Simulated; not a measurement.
**Zone-centre phonons of AlGaN$_{2}$ at 11 GPa: input and output**

Theory: DFT PBE, scalar-relativistic, plane waves, PAW.

Launched with:
```bash
dft run input.yaml --threads 1 --pin off --max-ram 3072MiB --backend cpu --events-out ev --progress --plain --runs-dir out
```

Input (bare energies are in eV):
```yaml
crystal:
  lattice:
    - [3.1131903622, 0.0, 0.0]
    - [0.0, 3.1131903622, 0.0]
    - [0.0, 0.0, 4.3803887578]
  atoms:
    - { symbol: Al, position: [0.5, 0.5, 0.5] }
    - { symbol: Ga, position: [0.0, 0.0, 0.0] }
    - { symbol: "N", position: [0.5, 0.0, 0.73823163] }
    - { symbol: "N", position: [0.0, 0.5, 0.26176837] }
basis:
  ecutwfc: 420
kpoints:
  mp_grid: { grid: [8, 8, 6] }
hamiltonian:
  xc: pbe
scf:
  occupations: { method: fixed }
output:
  eigenvalues: true
phonons:
  method: dfpt
  dielectric: true
  rigid_motions: translations
  eigenvectors: true
```

Results section of the output:
```
--- Phonons (Γ-DFPT): 7 representative perturbations + reference, on 196 of 384 k-points (Σ response iterations 22) ---
  k mesh reduced under 1 symmetry operation, with k and −k counted as one. Each operation leaves every solved perturbation unchanged. A smaller set is not considered because the run solves the response ...
  ASR residual: 5.476e-5 → 0.000e0 eV/Å²; symmetrization residual: 3.172e-6 eV/Å²
  ASR residual per site (eV/Å²): 5.48e-5 3.89e-5 2.77e-5 2.77e-5
  Γ frequencies (cm⁻¹): 0.00 0.00 0.00 251.99 251.99 450.89 594.97 594.97 643.01 702.92 702.92 716.69
  ε∞ (high-frequency dielectric tensor):
        5.082552     0.000000    -0.000000
        0.000000     5.082552     0.000000
       -0.000000     0.000000     5.067850
  ε⁰ (static dielectric tensor: ions relaxed, cell fixed):
        8.949396    -0.000000    -0.000000
       -0.000000     8.949396     0.000000
       -0.000000     0.000000     9.015652
  ε⁰ − ε∞ (ionic part):
        3.866843    -0.000000    -0.000000
       -0.000000     3.866843     0.000000
       -0.000000     0.000000     3.947803
  softest optical mode at Γ: 251.99 cm⁻¹; the repairs (sum rule, projections) moved no ω² at Γ by more than (1.14 cm⁻¹)²
  Born effective charges Z* (e; rows j = field, columns β = displacement):
    site 0:
         2.51492    0.00000   -0.00000
         0.00000    2.51492    0.00000
        -0.00000    0.00000    2.69102
    site 1:
         2.62607    0.00000   -0.00000
         0.00000    2.62607    0.00000
         0.00000    0.00000    2.49397
    site 2:
        -2.68381    0.00000   -0.00000
         0.00000   -2.45719    0.00000
         0.00000    0.00000   -2.59250
    site 3:
        -2.45719    0.00000    0.00000
         0.00000   -2.68381    0.00000
        -0.00000    0.00000   -2.59250
  Z* charge neutrality: 2.639e-3 e pre-enforcement
  solved inside a basis spanned on kpoints, on 10×10×8 k-points, its susceptibility summed on 12×12×8: ε∞ is read to err by 2.2e-2, Z* by 1.8e-2 e (field_mesh: kpoints solves on kpoints); Z* is corrected for ...
  optical modes at Γ without the LO–TO term, one row a degenerate level:
      ω (cm⁻¹) modes IR ((D/Å)²/amu)
        251.99      2             0.3889
        450.89      1             2.0313
        594.97      2            36.4534
        643.01      1            28.3591
        702.92      2            22.1546
        716.69      1             0.0000
  optical modes at Γ + LO–TO along q̂ = [1.0000, 0.0000, 0.0000]:
      ω (cm⁻¹) modes IR ((D/Å)²/amu)
        251.99      1             0.1944
        254.02      1             0.0551
        450.89      1             2.0313
        594.97      1            18.2267
        643.01      1            28.3591
        651.37      1             1.7163
        702.92      1            11.0773
        716.69      1             0.0000
        845.20      1            27.7270
  optical modes at Γ + LO–TO along q̂ = [0.0000, 1.0000, 0.0000]:
      ω (cm⁻¹) modes IR ((D/Å)²/amu)
        251.99      1             0.1944
        254.02      1             0.0551
        450.89      1             2.0313
        594.97      1            18.2267
        643.01      1            28.3591
        651.37      1             1.7163
        702.92      1            11.0773
        716.69      1             0.0000
        845.20      1            27.7270
  optical modes at Γ + LO–TO along q̂ = [0.0000, 0.0000, 1.0000]:
      ω (cm⁻¹) modes IR ((D/Å)²/amu)
        251.99      2             0.3889
        460.12      1             0.3462
        594.97      2            36.4534
        702.92      2            22.1546
        716.69      1             0.0000
        840.42      1            30.0442
```

Time: 2.1 min on 1 thread of Intel(R) Xeon(R) Platinum 8375C CPU @ 2.90GHz (Ice Lake), on a shared host, peak memory 0.94 GiB.

Other phases may be more stable at this pressure. The run warned that the force constants aren't converged on this k mesh, so the frequencies and all that is formed from them are rough.